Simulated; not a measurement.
# InGaN2: a sublattice displacement scan

Aim: for InGaN2, measure how stiffly every Ga atom is held.

Method: DFT PBEsol, scalar-relativistic, plane waves, PAW.

### Step 1. The starting structure

The structure is trigonal, space group P3m1 (No. 156). Conventional cell: a = 3.354 Å, b = 3.354 Å, c = 5.500 Å, α = 90.00°, β = 90.00°, γ = 120.00°. In (site symmetry 3m) is surrounded by 4 N at 2.10 to 2.17 Å. Around Ga (site symmetry 3m) lie 4 N at 1.92 to 2.02 Å. N (site symmetry 3m) is surrounded by 1 Ga at 1.92 Å and 3 In at 2.10 Å. N (site symmetry 3m) has 3 Ga at 2.02 Å and 1 In at 2.17 Å as nearest neighbours.

Coordinates:

```xyz
4
Lattice="3.3536 0.0000 0.0000 -1.6768 2.9043 0.0000 0.0000 0.0000 5.4997" Properties=species:S:1:pos:R:3 pbc="T T T"
In    0.0000    0.0000    5.4838
Ga    1.6768    0.9681    2.7274
N     1.6768    0.9681    0.8030
N     0.0000    0.0000    3.3139
```

It goes back to an entry of the Materials Project, which need not be the stable form.

It is the result of an earlier relaxation at this level (volume 13.39 Å³/atom; gap on the mesh: 0.31 eV).

### Step 2. The reference cell

The reference gives a free energy of -10026.4223 eV, pressure 0.00 GPa, largest force 0.001 eV/Å and gap on the mesh 0.31 eV. It was computed beforehand with the settings of the runs below.

### Step 3. Next: a sublattice displacement scan

Every Ga atom is moved by x along the Cartesian unit vector (0.707, -0.707, 0.000); the cell and all other atoms stay fixed. Forces below are components along that vector, summed over the moved atoms.

### Step 4. x = -0.300 Å

Input file input.yaml:

```yaml
crystal:
  lattice:
    - [3.3535558111, 0.0, 0.0]
    - [-1.6767779056, 2.9042645254, 0.0]
    - [0.0, 0.0, 5.4997131162]
  atoms:
    - { symbol: In, position: [0.0, 0.0, 0.9971100051] }
    - { symbol: Ga, position: [0.6399315973, 0.4063749012, 0.4959163618] }
    - { symbol: "N", position: [0.6666666667, 0.3333333333, 0.1460088809] }
    - { symbol: "N", position: [0.0, 0.0, 0.6025637522] }
basis:
  ecutwfc: 420
kpoints:
  mp_grid: { grid: [12, 12, 6] }
hamiltonian:
  xc: pbesol
scf:
  occupations: { method: gaussian, width: 0.03 }
output:
  forces: true
  stress: true
  eigenvalues: true
```

Launch:

```sh
dft run input.yaml --threads 1 --pin off --max-ram 2560MiB --backend cpu --events-out ev --progress --plain --runs-dir out
```

Log, shortened:

```text
Warning: RAYON_NUM_THREADS=1 ignored (pool sized by the plan → 1); use --threads N
[...]
Pseudopotentials: kind: paw
Pseudopotential: In, paw, valence charge 13, recommended cutoff 420 eV (normal), In.paw
Pseudopotential: Ga, paw, valence charge 13, recommended cutoff 420 eV (normal), Ga.paw
Pseudopotential: N, paw, valence charge 5, recommended cutoff 420 eV (normal), N.paw
Functional definition: PBEsol
[...]
Crystal: 4 atoms, lattice volume = 53.565 Å³
Basis set: ecut = 420 eV, 1087 PW (Γ), exchange–correlation on 48×48×80 points (8 copies of the dense FFT grid, shifted against one another)
Bands: 22, of which v1, the nominal top of the filled ones, is band 18 counted from 1 (17 counted from 0)
Symmetry: 1 space group operations
Space group: P1 (ITA 1), of the structure as read, at distance tolerance 3.8e-5 Å
k-points: 436 of 864 (time reversal used)
[...]
SCF iter   1: F=—  HF=-10026.116034 eV  |F-HF|=—  |Δ(HF+E_count)|=         —  Δρ=1.33e-2  dr2=1.02e-1  ethr=1.77e-3  ⟨swp⟩=6.0  Hψ=42602  notcnv=0
[...]
SCF iter   7: F=-10026.088951 eV  HF=-10026.088951 eV  |F-HF|=8.08e-9  |Δ(HF+E_count)|=   1.93e-7  Δρ=8.94e-6  dr2=4.82e-8  ethr=2.78e-10  ⟨swp⟩=6.0  Hψ=44224  notcnv=0
[...]
SCF converged after 7 iterations
Free energy (F): -10026.088951 eV
[...]
E sigma→0 (E₀):  -10026.088951 eV
Fermi energy:    9.850157 eV
[...]
--- Forces (eV/Å), atoms counted from 1 ---
  atom   1  In    -0.02770888     0.07680961    -0.05676543
  atom   2  Ga     0.76805869    -2.17538808    -0.77200691
  atom   3  N     -0.23147142     0.19249756     0.23834454
  atom   4  N     -0.50889544     1.90610712     0.59043306
[...]
--- Stress (GPa, compression-positive) ---
        0.971084       0.679014       0.428944
        0.679014       6.340607       1.930095
        0.428944       1.930095      -0.001954
  P = ⅓ Tr σ = 2.4366 GPa (24.366 kbar)
--- Band table (eV; the first three rows and the last of 436) ---
  k-point 0: bands = ["-5.9303", "-5.4365", "-4.1825", "-4.1049", "-4.0096", "-3.9925", "-3.9733", "-3.7224", "-3.7169", "-3.3123", "-3.3068", "-2.0176", "2.9890", "7.7393", "8.9662", "9.3153", "9.6272", "9.7143", "9.9860", "12.9415", "16.9721", "18.1222"]
[...]
```

Run time: 34 s. Hardware: 1 thread of Intel Xeon 6975P-C (Granite Rapids), shared host; peak memory 0.76 GiB.

### Step 5. Point x = 0.225 Å

input.yaml, as its differences from that of step 4:

```diff
@@ -7,3 +7,3 @@
     - { symbol: In, position: [0.0, 0.0, 0.9971100051] }
-    - { symbol: Ga, position: [0.6399315973, 0.4063749012, 0.4959163618] }
+    - { symbol: Ga, position: [0.6867179687, 0.2785521575, 0.4959163618] }
     - { symbol: "N", position: [0.6666666667, 0.3333333333, 0.1460088809] }
```

Launch:

```sh
dft run input.yaml --threads 1 --pin off --max-ram 2560MiB --backend cpu --events-out ev --progress --plain --runs-dir out
```

Log, shortened:

```text
Warning: RAYON_NUM_THREADS=1 ignored (pool sized by the plan → 1); use --threads N
[...]
[... 5 set-up lines as earlier in the session ...]
[...]
Crystal: 4 atoms, lattice volume = 53.565 Å³
Basis set: ecut = 420 eV, 1087 PW (Γ), exchange–correlation on 48×48×80 points (8 copies of the dense FFT grid, shifted against one another)
Bands: 22, of which v1, the nominal top of the filled ones, is band 18 counted from 1 (17 counted from 0)
[... 2 set-up lines as earlier in the session ...]
k-points: 436 of 864 (time reversal used)
[...]
SCF iter   1: F=—  HF=-10026.172154 eV  |F-HF|=—  |Δ(HF+E_count)|=         —  Δρ=1.33e-2  dr2=1.02e-1  ethr=1.77e-3  ⟨swp⟩=6.0  Hψ=42621  notcnv=0
[...]
SCF iter   7: F=-10026.145176 eV  HF=-10026.145176 eV  |F-HF|=7.31e-9  |Δ(HF+E_count)|=   2.02e-7  Δρ=8.85e-6  dr2=4.09e-8  ethr=2.78e-10  ⟨swp⟩=3.2  Hψ=40485  notcnv=0
[...]
SCF converged after 7 iterations
Free energy (F): -10026.145176 eV
[...]
E sigma→0 (E₀):  -10026.145176 eV
Fermi energy:    9.839409 eV
[...]
--- Forces (eV/Å), atoms counted from 1 ---
  atom   1  In     0.08628987    -0.05833773    -0.04216871
  atom   2  Ga    -2.35403299     1.56291877    -0.63866491
  atom   3  N      0.11782817    -0.14023536     0.15182199
  atom   4  N      2.14994197    -1.36436933     0.52902070
[...]
--- Stress (GPa, compression-positive) ---
        5.188477      -3.236127       2.674910
       -3.236127       1.140271      -1.350496
        2.674910      -1.350496       0.228483
  P = ⅓ Tr σ = 2.1857 GPa (21.857 kbar)
--- Band table (eV; the first three rows and the last of 436) ---
[... band rows left out ...]
[...]
```

It took 31 s on 1 thread of Intel Xeon 6975P-C (Granite Rapids), shared host; peak memory 0.76 GiB.

### Step 6. A further run, with the input changed

input.yaml, as its differences from that of step 5:

```diff
@@ -13,5 +13,6 @@
 kpoints:
-  mp_grid: { grid: [12, 12, 6] }
+  mp_grid: { grid: [8, 8, 4] }
 hamiltonian:
   xc: pbesol
+  pseudopotentials: { kind: paw, source: jth }
 scf:
@@ -20,3 +21,3 @@
   forces: true
+  eigenvalues: true
   stress: true
-  eigenvalues: true
```

Launch:

```sh
dft run input.yaml --threads 1 --pin off --max-ram 2560MiB --backend cpu --events-out ev --progress --plain --runs-dir out
```

Log:

```text
Error: inconsistent input (hamiltonian.pseudopotentials.source, hamiltonian.xc, hamiltonian.pseudopotentials.xc_functional): this build's library has no table of `source: jth` for `kind: paw` and the PBEsol files: it has one for `kind: paw` and the PBE files, or for `kind: paw` and the LDA files. Leave `source` out
```

Run time: 0.04 s. Hardware: 1 thread of Intel Xeon 6975P-C (Granite Rapids), shared host; peak memory 0.042 GiB.

### Step 7. Why it ended so

Nothing was computed: the input was turned down at the start. It says: «inconsistent input (hamiltonian.pseudopotentials.source, hamiltonian.xc ...»

In the input, hamiltonian.pseudopotentials.kind is paw; hamiltonian.pseudopotentials.source is jth. What was asked isn't available in this combination.

What to do: delete hamiltonian.pseudopotentials.kind and hamiltonian.pseudopotentials.source (the default then holds).

### Step 8. x = -0.150 Å

input.yaml, as its differences from that of step 5:

```diff
@@ -7,3 +7,3 @@
     - { symbol: In, position: [0.0, 0.0, 0.9971100051] }
-    - { symbol: Ga, position: [0.6867179687, 0.2785521575, 0.4959163618] }
+    - { symbol: Ga, position: [0.653299132, 0.3698541173, 0.4959163618] }
     - { symbol: "N", position: [0.6666666667, 0.3333333333, 0.1460088809] }
```

Launch:

```sh
dft run input.yaml --threads 1 --pin off --max-ram 2560MiB --backend cpu --events-out ev --progress --plain --runs-dir out
```

Log, shortened:

```text
[...]
SCF converged after 7 iterations
Free energy (F): -10026.332467 eV
[...]
E sigma→0 (E₀):  -10026.332467 eV
Fermi energy:    9.833297 eV
[...]
--- Forces (eV/Å), atoms counted from 1 ---
  atom   1  In    -0.02674015     0.03923009    -0.01702201
  atom   2  Ga     0.64103179    -0.97889501    -0.21181724
  atom   3  N     -0.10043993     0.09050611     0.06616339
  atom   4  N     -0.51386601     0.84917439     0.16268087
[...]
--- Stress (GPa, compression-positive) ---
       -0.065269       0.530665      -0.242318
        0.530665       2.123474       0.804500
       -0.242318       0.804500      -0.011020
  P = ⅓ Tr σ = 0.6824 GPa (6.824 kbar)
--- Band table (eV; the first three rows and the last of 436) ---
  k-point 0: bands = ["-5.7660", "-5.3978", "-4.0969", "-4.0473", "-3.9917", "-3.9221", "-3.9138", "-3.7132", "-3.7085", "-3.3054", "-3.3010", "-2.0221", "2.9767", "8.0868", "8.7371", "9.3198", "9.6375", "9.6924", "9.9742", "12.9353", "17.0636", "18.2601"]
[...]
```

Run time: 26 s. Hardware: 1 thread of Intel Xeon 6975P-C (Granite Rapids), shared host; peak memory 0.77 GiB.

### Step 9. x = 0.075 Å

input.yaml, as its differences from that of step 8:

```diff
@@ -7,3 +7,3 @@
     - { symbol: In, position: [0.0, 0.0, 0.9971100051] }
-    - { symbol: Ga, position: [0.653299132, 0.3698541173, 0.4959163618] }
+    - { symbol: Ga, position: [0.673350434, 0.3150729414, 0.4959163618] }
     - { symbol: "N", position: [0.6666666667, 0.3333333333, 0.1460088809] }
```

Launch:

```sh
dft run input.yaml --threads 1 --pin off --max-ram 2560MiB --backend cpu --events-out ev --progress --plain --runs-dir out
```

Log, shortened:

```text
[...]
SCF converged after 7 iterations
Free energy (F): -10026.395831 eV
[...]
E sigma→0 (E₀):  -10026.395831 eV
Fermi energy:    9.822445 eV
[...]
--- Forces (eV/Å), atoms counted from 1 ---
  atom   1  In     0.02284790    -0.01971236    -0.00546743
  atom   2  Ga    -0.55837516     0.47494560    -0.06251649
  atom   3  N      0.04192547    -0.04441955     0.01801208
  atom   4  N      0.49360953    -0.41082159     0.04997421
[...]
--- Stress (GPa, compression-positive) ---
        0.821585      -0.654742       0.519898
       -0.654742      -0.198437      -0.381378
        0.519898      -0.381378       0.005652
  P = ⅓ Tr σ = 0.2096 GPa (2.096 kbar)
--- Band table (eV; the first three rows and the last of 436) ---
  k-point 0: bands = ["-5.7302", "-5.3769", "-4.0629", "-4.0483", "-3.9917", "-3.8980", "-3.8955", "-3.7092", "-3.7060", "-3.3026", "-3.2999", "-2.0229", "2.9740", "8.2646", "8.5857", "9.3259", "9.6493", "9.6742", "9.9707", "12.9357", "17.0819", "18.4244"]
[...]
```

It took 33 s on 1 thread of Intel Xeon 6975P-C (Granite Rapids), shared host; peak memory 0.76 GiB.

### Step 10. Point x = 0.300 Å

input.yaml, as its differences from that of step 9:

```diff
@@ -7,3 +7,3 @@
     - { symbol: In, position: [0.0, 0.0, 0.9971100051] }
-    - { symbol: Ga, position: [0.673350434, 0.3150729414, 0.4959163618] }
+    - { symbol: Ga, position: [0.693401736, 0.2602917655, 0.4959163618] }
     - { symbol: "N", position: [0.6666666667, 0.3333333333, 0.1460088809] }
```

Launch:

```sh
dft run input.yaml --threads 1 --pin off --max-ram 2560MiB --backend cpu --events-out ev --progress --plain --runs-dir out
```

Log, shortened:

```text
Warning: RAYON_NUM_THREADS=1 ignored (pool sized by the plan → 1); use --threads N
[...]
[... 5 set-up lines as earlier in the session ...]
[...]
Crystal: 4 atoms, lattice volume = 53.565 Å³
Basis set: ecut = 420 eV, 1087 PW (Γ), exchange–correlation on 48×48×80 points (8 copies of the dense FFT grid, shifted against one another)
Bands: 22, of which v1, the nominal top of the filled ones, is band 18 counted from 1 (17 counted from 0)
[... 2 set-up lines as earlier in the session ...]
k-points: 436 of 864 (time reversal used)
[...]
SCF iter   1: F=—  HF=-10025.910987 eV  |F-HF|=—  |Δ(HF+E_count)|=         —  Δρ=1.31e-2  dr2=9.88e-2  ethr=1.77e-3  ⟨swp⟩=6.0  Hψ=42747  notcnv=0
[...]
SCF iter   7: F=-10025.884982 eV  HF=-10025.884982 eV  |F-HF|=9.33e-9  |Δ(HF+E_count)|=   1.58e-7  Δρ=8.94e-6  dr2=4.46e-8  ethr=2.78e-10  ⟨swp⟩=6.0  Hψ=44842  notcnv=0
[...]
SCF converged after 7 iterations
Free energy (F): -10025.884982 eV
[...]
E sigma→0 (E₀):  -10025.884982 eV
Fermi energy:    9.845110 eV
[...]
--- Forces (eV/Å), atoms counted from 1 ---
  atom   1  In     0.12609353    -0.07678772    -0.07349065
  atom   2  Ga    -3.73039802     2.25278383    -1.22752295
  atom   3  N      0.15467837    -0.19451094     0.26151254
  atom   4  N      3.44966351    -1.98151468     1.03951320
[...]
--- Stress (GPa, compression-positive) ---
        9.354761      -5.361627       4.551696
       -5.361627       2.649158      -2.060525
        4.551695      -2.060525       0.614962
  P = ⅓ Tr σ = 4.2063 GPa (42.063 kbar)
--- Band table (eV; the first three rows and the last of 436) ---
[... band rows left out ...]
[...]
```

Wall time 30 s (1 thread of Intel Xeon 6975P-C (Granite Rapids), shared host); peak memory 0.77 GiB.

### Step 11. The scan collected

Collected from the runs (energy zero: the undisturbed cell):

```
 x (Å)  ΔE (meV/cell)  force on the moved atoms (eV/Å)  pressure (GPa)  gap on the mesh (eV)
-0.300          333.4                            2.081             2.4                  0.27
-0.150           89.9                            1.145             0.7                  0.28
 0.000            0.0                            0.000             0.0                  0.31
 0.075           26.5                           -0.731             0.2                  0.30
 0.225          277.2                           -2.770             2.2                  0.28
 0.300          537.4                           -4.231             4.2                  0.29
```

### Step 12. Outcome

```
                                                                                                        quantity       value
                                                force constant along x, from the points at -0.150, 0 and 0.075 Å  9.04 eV/Å²
step 6, run with mp_grid.grid [8, 8, 4], pseudopotentials.kind paw, pseudopotentials.source jth (against step 5)     refused
```

What this shows: Near the site the force constant is 9.04 eV/Å²; for the mass of Ga against a rigid frame that is a vibration of about 188 cm⁻¹. The step of 0.15 Å is wide, so anharmonic terms mix in. No sampled point lies below the undisturbed cell. The well is lopsided: x = 0.300 Å costs 537 meV against 333 meV on the other side, and the dearer side brings atoms closer together. The gap on the mesh stays between 0.27 and 0.31 eV.
